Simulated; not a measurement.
AlClO (Pmmn), random displacements

Method: DFT LDA, scalar-relativistic, plane waves, PAW. Cutoff 420 eV, Γ-centred 6×6×4 k-points, Gaussian smearing of 0.05 eV. No spin polarisation. Energies are free energies at this smearing, counted from the undisturbed cell; pressure is positive in compression.

The starting cell (as given, not relaxed at this level, and it needn't be the usual structure):

```
Al Cl O
1.0
     3.61000    0.00000    0.00000
     0.00000    3.62000    0.00000
     0.00000    0.00000    7.67000
Al Cl O
2 2 2
Direct
  0.00000 0.50000 0.07000
  0.50000 0.00000 0.93000
  0.50000 0.50000 0.30000
  0.00000 0.00000 0.70000
  0.50000 0.50000 0.94000
  0.00000 0.00000 0.06000
```

The cell holds layers and no dispersion correction was added, so their binding is poorly described.

The atoms are displaced (Å, in the unstrained cell):

```tsv
atom	ux	uy	uz
Al1	-0.023	0.095	0.154
Al2	-0.113	-0.155	0.257
Cl3	0.513	-0.231	0.180
Cl4	0.035	0.434	-0.471
O5	-0.188	-0.053	0.183
O6	-0.224	-0.090	-0.302
```

Strain (Voigt, engineering shear): (-0.0658, -0.0161, 0.0526, -0.0146, 0.1075, -0.0907).

(1) What are the energy change, the stress and the forces?

Results:

(1) ΔE = 514.5 meV/atom; stress (xx, yy, zz, yz, xz, xy; compression positive) (11.34, 15.42, -7.41, -2.85, -0.78, 10.32) GPa.
```tsv
atom	Fx (eV/Å)	Fy	Fz
Al1	-3.00	-3.77	2.55
Al2	0.55	4.54	-6.44
Cl3	-0.07	0.18	-0.70
Cl4	-0.34	-0.39	1.78
O5	0.36	-1.90	1.02
O6	2.48	1.35	1.79
```

Run times: of two timed runs behind this (LDA single point; inputs of 6 atoms), the shorter took 6.8 s of wall time and the longer 14 s, on 2 threads (processor not recorded). Launch command: `dft run input.yaml --threads 2 --pin off --max-ram 2560MiB --backend cpu --events-out ev --progress --plain --runs-dir out`. The program was a development build.
